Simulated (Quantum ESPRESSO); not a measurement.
# CuPd (P1) in Quantum ESPRESSO: reference runs

Reference runs on CuPd: the cell as given.

All numbers are computed with Quantum ESPRESSO 7.5; they aren't measurements. Logs are shortened: lines on timing, memory, paths and dates and some standing lists are left out, and cuts for length are marked.

## (1) The crystal as given

The typed cell holds 4 atoms: a = 2.917 Å, b = 4.071 Å, c = 4.921 Å, α = 88.90°, β = 86.34°, γ = 84.72°.

The cell comes from a database or a generator and needn't be the stable form of this composition.

## (2) Single point, PBE

The input, pw.in:

```
&CONTROL
  calculation = 'scf'
  prefix = 'pwscf'
  outdir = './tmp'
  pseudo_dir = './pseudo'
  tprnfor = .true.
  tstress = .true.
  disk_io = 'low'
/
&SYSTEM
  ibrav = 0
  nat = 4
  ntyp = 2
  ecutwfc = 60
  ecutrho = 440
  nbnd = 39
  occupations = 'smearing'
  smearing = 'fd'
  degauss = 0.00367493
/
&ELECTRONS
  conv_thr = 8d-10
  electron_maxstep = 120
  mixing_beta = 0.5
/
ATOMIC_SPECIES
Cu    63.5460 Cu.paw.z_11.ld1.psl.v1.0.0-low.upf
Pd   106.4200 Pd_ONCV_PBE-1.0.oncvpsp.upf
CELL_PARAMETERS angstrom
  -2.9123868500    0.0996530000    0.1346846000
  -0.1858725800    0.0387717300    4.0663275800
  -0.1442896900    4.9187741800    0.0406782900
ATOMIC_POSITIONS crystal
Cu     0.4909721700    0.1401469600    0.4311924400
Cu     0.0774466000    0.0155344700    0.0224597100
Pd     0.0029413100    0.2783226200    0.5704670800
Pd     0.4286399300    0.5659959500    0.9758807700
K_POINTS automatic
9 7 6 0 0 0
```

The input, pp_density.in:

```
&INPUTPP
  prefix = 'pwscf'
  outdir = './tmp'
  filplot = 'density.dat'
  plot_num = 0
/
&PLOT
  nfile = 1
  filepp(1) = 'density.dat'
  iflag = 3
  output_format = 6
  fileout = 'density.cube'
/
```

The input, pp_potential.in:

```
&INPUTPP
  prefix = 'pwscf'
  outdir = './tmp'
  filplot = 'potential.dat'
  plot_num = 11
/
&PLOT
  nfile = 1
  filepp(1) = 'potential.dat'
  iflag = 3
  output_format = 6
  fileout = 'potential.cube'
/
```

Potentials or basis: SSSP 1.3 efficiency PBE.

Launch:

```sh
OMP_NUM_THREADS=1 pw.x -in pw.in > pw.out
OMP_NUM_THREADS=1 pp.x -in pp_density.in > pp_density.out
OMP_NUM_THREADS=1 pp.x -in pp_potential.in > pp_potential.out
```

pw.out:

```text
This program is part of the open-source Quantum ESPRESSO suite
     for quantum simulation of materials; please cite
         "P. Giannozzi et al., J. Phys.:Condens. Matter 21 395502 (2009);
         "P. Giannozzi et al., J. Phys.:Condens. Matter 29 465901 (2017);
         "P. Giannozzi et al., J. Chem. Phys. 152 154105 (2020);
     in publications or presentations arising from this work. More details at

     file Cu.paw.z_11.ld1.psl.v1.0.0-low.upf: wavefunction(s)  4S 3D renormalized

     G-vector sticks info
     --------------------
     sticks:   dense  smooth     PW     G-vecs:    dense   smooth      PW
     Sum        1475     807    247                61077    24633    4059

     Using Slab Decomposition

     bravais-lattice index     =            0
     lattice parameter (alat)  =       5.5127  a.u.
     unit-cell volume          =     391.8553 (a.u.)^3
     number of atoms/cell      =            4
     number of atomic types    =            2
     number of electrons       =        58.00
     number of Kohn-Sham states=           39
     kinetic-energy cutoff     =      60.0000  Ry
     charge density cutoff     =     440.0000  Ry
     scf convergence threshold =      8.0E-10
     mixing beta               =       0.5000
     number of iterations used =            8  plain     mixing
     Exchange-correlation= PBE
                           (   1   4   3   4   0   0   0)

     celldm(1)=   5.512713  celldm(2)=   0.000000  celldm(3)=   0.000000
     celldm(4)=   0.000000  celldm(5)=   0.000000  celldm(6)=   0.000000

     crystal axes: (cart. coord. in units of alat)
               a(1) = (  -0.998349   0.034160   0.046169 )
               a(2) = (  -0.063716   0.013291   1.393914 )
               a(3) = (  -0.049462   1.686127   0.013944 )

     reciprocal axes: (cart. coord. in units 2 pi/alat)
               b(1) = ( -1.004760 -0.029097 -0.045650 )
               b(2) = (  0.033079 -0.004975  0.718964 )
               b(3) = (  0.020095  0.593704 -0.004742 )

     PseudoPot. # 1 for Cu read from file:
     Cu.paw.z_11.ld1.psl.v1.0.0-low.upf
     Pseudo is Projector augmented-wave + core cor, Zval = 11.0
     Generated using &quot;atomic&quot; code by A. Dal Corso  v.6.3MaX
     Shape of augmentation charge: PSQ
     Using radial grid of 1199 points,  6 beta functions with:
                l(1) =   0
                l(2) =   0
                l(3) =   1
                l(4) =   1
                l(5) =   2
                l(6) =   2
     Q(r) pseudized with 0 coefficients

     PseudoPot. # 2 for Pd read from file:
     Pd_ONCV_PBE-1.0.oncvpsp.upf
     Pseudo is Norm-conserving, Zval = 18.0
     Generated using ONCVPSP code by D. R. Hamann
     Using radial grid of 1410 points,  6 beta functions with:
                l(1) =   0
                l(2) =   0
                l(3) =   1
                l(4) =   1
                l(5) =   2
                l(6) =   2

     atomic species   valence    mass     pseudopotential
     Cu               11.00    63.54600     Cu( 1.00)
     Pd               18.00   106.42000     Pd( 1.00)

     No symmetry found

   Cartesian axes

     site n.     atom                  positions (alat units)
         1        Cu     tau(   1) = (  -0.5204189   0.7456799   0.2240332  )
         2        Cu     tau(   2) = (  -0.0794195   0.0407220   0.0255425  )
         3        Pd     tau(   3) = (  -0.0488863   0.9656797   0.3960482  )
         4        Pd     tau(   4) = (  -0.5122641   1.6676243   0.8223473  )

     number of k points=   190  Fermi-Dirac smearing, width (Ry)=  0.0037

     Number of k-points >= 100: set verbosity='high' to print them.

     Dense  grid:    61077 G-vectors     FFT dimensions: (  40,  54,  64)

     Smooth grid:    24633 G-vectors     FFT dimensions: (  27,  40,  45)

     Initial potential from superposition of free atoms

     starting charge      57.9988, renormalised to      58.0000
     Starting wfcs are   38 randomized atomic wfcs +    1 random wfcs

     Self-consistent Calculation

     iteration #  1     ecut=    60.00 Ry     beta= 0.50
     Davidson diagonalization with overlap
     ethr =  1.00E-02,  avg # of iterations =  4.6

     total energy              =    -930.88581084 Ry
     estimated scf accuracy    <       0.94440588 Ry

     iteration #  2     ecut=    60.00 Ry     beta= 0.50
     Davidson diagonalization with overlap
     ethr =  1.63E-03,  avg # of iterations =  2.0

     total energy              =    -931.09675110 Ry
     estimated scf accuracy    <       2.56278183 Ry

     iteration #  3     ecut=    60.00 Ry     beta= 0.50
     Davidson diagonalization with overlap
     ethr =  1.63E-03,  avg # of iterations =  2.0

     total energy              =    -931.37967367 Ry
     estimated scf accuracy    <       0.18978390 Ry

     iteration #  4     ecut=    60.00 Ry     beta= 0.50
     Davidson diagonalization with overlap
     ethr =  3.27E-04,  avg # of iterations =  1.3

     total energy              =    -931.38942362 Ry
     estimated scf accuracy    <       0.02219652 Ry

     iteration #  5     ecut=    60.00 Ry     beta= 0.50
     Davidson diagonalization with overlap
     ethr =  3.83E-05,  avg # of iterations =  3.4

     total energy              =    -931.39256731 Ry
     estimated scf accuracy    <       0.01071305 Ry

     iteration #  6     ecut=    60.00 Ry     beta= 0.50
     Davidson diagonalization with overlap
     ethr =  1.85E-05,  avg # of iterations =  1.7

     total energy              =    -931.39348866 Ry
     estimated scf accuracy    <       0.00151155 Ry

     iteration #  7     ecut=    60.00 Ry     beta= 0.50
     Davidson diagonalization with overlap
     ethr =  2.61E-06,  avg # of iterations =  4.4

     total energy              =    -931.39367812 Ry
     estimated scf accuracy    <       0.00105232 Ry

     iteration #  8     ecut=    60.00 Ry     beta= 0.50
     Davidson diagonalization with overlap
     ethr =  1.81E-06,  avg # of iterations =  1.2

     total energy              =    -931.39378399 Ry
     estimated scf accuracy    <       0.00000985 Ry

     iteration #  9     ecut=    60.00 Ry     beta= 0.50
     Davidson diagonalization with overlap
     ethr =  1.70E-08,  avg # of iterations =  2.0

     total energy              =    -931.39378562 Ry
     estimated scf accuracy    <       0.00000176 Ry

     iteration # 10     ecut=    60.00 Ry     beta= 0.50
     Davidson diagonalization with overlap
     ethr =  3.04E-09,  avg # of iterations =  1.9

     total energy              =    -931.39378584 Ry
     estimated scf accuracy    <       0.00000005 Ry

     iteration # 11     ecut=    60.00 Ry     beta= 0.50
     Davidson diagonalization with overlap
     ethr =  9.26E-11,  avg # of iterations =  4.0

     total energy              =    -931.39378586 Ry
     estimated scf accuracy    <       0.00000002 Ry

     iteration # 12     ecut=    60.00 Ry     beta= 0.50
     Davidson diagonalization with overlap
     ethr =  3.88E-11,  avg # of iterations =  1.0

     End of self-consistent calculation

     Number of k-points >= 100: set verbosity='high' to print the bands.

     the Fermi energy is    15.3538 ev

!    total energy              =    -931.39378586 Ry
     estimated scf accuracy    <          3.0E-10 Ry
     smearing contrib. (-TS)   =      -0.00172612 Ry
     internal energy E=F+TS    =    -931.39205974 Ry

     The total energy is F=E-TS. E is the sum of the following terms:
     one-electron contribution =    -330.58710468 Ry
     hartree contribution      =     215.53101391 Ry
     xc contribution           =    -139.85361224 Ry
     ewald contribution        =    -496.70525599 Ry
     one-center paw contrib.   =    -179.77710075 Ry

     convergence has been achieved in  12 iterations

     Forces acting on atoms (cartesian axes, Ry/au):

     atom    1 type  1   force =    -0.98099656   -0.99078929   -0.80297701
     atom    2 type  1   force =     0.14002421    0.04085522    0.21843837
     atom    3 type  2   force =     0.98088235    0.95598037    0.80938817
     atom    4 type  2   force =    -0.13991000   -0.00604630   -0.22484954

     Total force =     2.293270     Total SCF correction =     0.000066

     Computing stress (Cartesian axis) and pressure

          total   stress  (Ry/bohr**3)                   (kbar)     P=     1139.28
   0.01575182   0.00283194   0.00305019         2317.17      416.59      448.70
   0.00283194   0.00340307   0.00278682          416.59      500.61      409.95
   0.00305019   0.00278682   0.00407915          448.70      409.95      600.06

=------------------------------------------------------------------------------=
   JOB DONE.
=------------------------------------------------------------------------------=
```

Run time: 3.7 min. Hardware: 1 thread of Intel Xeon 6975P-C (Granite Rapids), shared host; peak memory 0.59 GiB.

Results:

| Property | Result |
| --- | --- |
| Free energy | -12672.2580 eV |
| Pressure | 113.9 GPa |
| Largest force | 41.368 eV/Å |
| Band gap on the k mesh | none (metal or under the smearing width) |

Forces on the atoms (eV/Å):
```
Cu  -25.222 -25.474 -20.645
Cu    3.600   1.050   5.616
Pd   25.219  24.579  20.810
Pd   -3.597  -0.155  -5.781
```

Stress tensor (GPa, compression positive):
```
231.72  41.66  44.87
 41.66  50.06  41.00
 44.87  41.00  60.01
```

Levels at points of the mesh, in eV from the Fermi level:
| k point | band 26 | band 27 | band 28 | band 29 | band 30 | band 31 | band 32 | band 33 |
| --- | --- | --- | --- | --- | --- | --- | --- | --- |
| (0.00, 0.00, 0.00) | -1.27 | -1.00 | -0.90 | -0.76 | -0.54 | 2.19 | 3.60 | 5.21 |
| (0.00, 0.00, -0.50) | -1.40 | -1.27 | -0.85 | -0.76 | -0.47 | 3.33 | 4.23 | 8.09 |

Caveat: the cell as given lies far from equilibrium; so large a pressure means that the cell lies far from this level's equilibrium, or that cutoff or potentials fall short; forces of over 1 eV/Å show positions far from the minimum, so gaps and moduli don't describe the material at rest.
